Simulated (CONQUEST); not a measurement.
The system is ScAs.

```
CELL_PARAMETERS angstrom
3.86363 0.00000 0.00000
0.00000 3.86363 0.00000
0.00000 0.00000 5.46400
ATOMIC_POSITIONS crystal
As 0.00000 0.00000 0.50000
As 0.50000 0.50000 0.00000
Sc 0.00000 0.00000 0.00000
Sc 0.50000 0.50000 0.50000
```

* Program: CONQUEST 1.3
* Task: single point
* Functional: PBE
* Potentials or basis: PseudoDojo NC PBE, DZ, grid cutoff 150 Ha
* k mesh: 7 × 7 × 5
* Occupations: fermi-dirac, width 0.05 eV
* Spin: no spin polarisation

On this cell: pressure 0.7 GPa; largest force zero by symmetry; band gap on the k mesh none (metal or under the smearing width).

The same run follows on a disturbed copy (atoms moved at random, drawn with an rms of 0.05 Å):

```
As Sc
1.0
     3.86363    0.00000    0.00000
     0.00000    3.86363    0.00000
     0.00000    0.00000    5.46400
As Sc
2 2
Direct
  0.49629 0.49252 0.99490
  0.99629 0.99252 0.49490
  0.49652 0.51229 0.50411
  0.99652 0.01229 0.00411
```

Question: What changes?

Answer: The energy (extrapolated to zero smearing) moves by +11.7 meV/atom; pressure 1.0 GPa; largest force 0.522 eV/Å; band gap on the k mesh none (metal or under the smearing width).

Forces on the atoms (eV/Å):
```
As   0.005  0.432  0.294
As   0.005  0.432  0.294
Sc  -0.010 -0.431 -0.272
Sc  -0.010 -0.431 -0.272
```

The forces don't sum to zero, so they hold noise of the program's grid.

Caveats: the atomic basis is small; the basis of atomic orbitals isn't converged, which shifts pressures, moduli and gaps; the run breaks the cell's symmetry a little (some runs).

Two timed runs behind this (PBE single point) took 65 s of wall time each, on one thread of Intel Xeon Platinum 8488C (Sapphire Rapids). Launch command: `OMP_NUM_THREADS=1 Conquest`. The hosts were shared with other jobs.
